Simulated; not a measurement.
**Sensitivity of the gradients in ZrO₂ to the input**

Cell: a computed structure from the Materials Project (it need not be an observed phase).

Space group Pca2_1 (No. 29); a = 5.2834, b = 5.0747, c = 5.1011 Å.

| site | Wyckoff | site symmetry | x | y | z |
| --- | --- | --- | --- | --- | --- |
| Zr | 4a | 1 | 0.0303 | 0.7335 | 0.7491 |
| O5 | 4a | 1 | 0.2299 | 0.4633 | 0.5008 |
| O6 | 4a | 1 | 0.3650 | 0.9326 | 0.6061 |

One atom of each set is listed.

Reference run. The numbers come from a DFT calculation (PBE, plane waves and PAW, scalar-relativistic, 420 eV cutoff, Γ-centred 4×4×4 k-points, Fermi–Dirac smearing 0.02 eV).

Q: The input is changed as follows: `total_charge`: not typed → 1. What happens to V_zz (10²¹ V/m²) and η?

A: 

```
site  V_zz reference  η reference  V_zz changed  η changed
  Zr           -4.05         0.85         -4.15       0.85
  O5            1.99         0.14          1.31       0.75
  O6           -2.48         0.61         -1.80       0.87
```

The largest change of V_zz along a kept axis is on O5, from 1.99 to 1.31. The whole tensor moves most on O6, by 3.84 along its most changed direction. In per cent, |V_zz| changes by +2 on Zr (all sites that start above 2, bar those whose gradient vanishes or changes sign or whose main axis turns by over 40°). On O5 V_xx and V_yy change places (or their axes turn by over 50°), so the two values of η hide a larger change. On O6 the largest principal value lies along another axis in the second run, so the two V_zz can't be compared directly. The changed cell holds a charge of +1 on a uniform background, so it isn't the neutral crystal. It has an odd number of electrons and no spin polarisation, so the extra carrier is shared by both spins and spread out, where a real one carries spin and can localise. At these positions the changed run has forces up to 0.6 eV/Å, so its atoms aren't at their own equilibrium. The gap no longer holds the Fermi energy in the changed run, so its gradients also hang on the k-mesh and the smearing. SCF iterations: 7 and 9.

On the reference run: Without spin–orbit coupling (the program notes it for Zr) the gradients can shift by some per cent, and by up to a factor of two, as the program warns.

Time and hardware: of two timed runs behind this (inputs of 12 atoms), the shorter needed 28 s of wall time and the longer 34 s, on one thread of Arm Neoverse V1. Launch command: `dft run input.yaml --threads 1 --pin off --max-ram 2560MiB --backend cpu --events-out ev --progress --plain --runs-dir out`. The hosts were shared, so the times are rough. The program was a development build.
